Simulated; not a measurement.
Runs of the program on CaF2. It takes space group P4/mmm (No. 123, tetragonal). The conventional cell has a = 3.750 Å, b = 3.750 Å, c = 3.023 Å, α = 90.00°, β = 90.00°, γ = 90.00°. Around Ca (site symmetry 4/mmm) lie 8 F at 2.41 Å. Around F (site symmetry mmm) lie 4 Ca at 2.41 Å and 4 F at 2.65 Å. The cell comes from a database or a generator and needn't be the stable form of this composition.

```csv
level,gap on the mesh (eV),pressure (GPa),relaxed volume (Å³/atom)
PBEsol,(c),0.0,(b)
LDA,(a),0.0,12.76
RPBE,5.35,0.0,14.91
revPBE,5.33,0.0,14.71
BLYP,5.28,0.0,14.44
```

Alike in all rows: task relaxation of cell and atoms; potentials or basis built-in PAW; no spin polarisation; cell relaxed; k mesh 7 × 7 × 9; cutoff (eV) 420; smearing fermi-dirac 0.05 eV.

Problem. Estimate the missing entries.

Solution. (a) 4.93; (b) 13.45; (c) 5.10.

Caveats: odd divisions of the mesh miss points on the zone boundary, where band edges often lie, so the gap on the mesh can be too wide; the plane-wave basis is chosen anew once the cell has moved, so the energies of steps on either side of that aren't comparable; the PAW data sets come from PBE, with cores solved anew for the run's functional, which leaves a small shift of forces and pressure.

A k mesh can miss the band edges.

Runs at the PBE level aren't shown here.

Wall-clock times with 3 atoms in the input: LDA cell relaxation, 19 s; revPBE cell relaxation, 19 s; RPBE cell relaxation, 20 s; PBEsol cell relaxation, 21 s; BLYP cell relaxation, 24 s. They ran on 2 threads of AMD EPYC 7571. The times give a sense of scale, and aren't a controlled comparison. The hosts were shared, so the times are rough. The program was a development build.
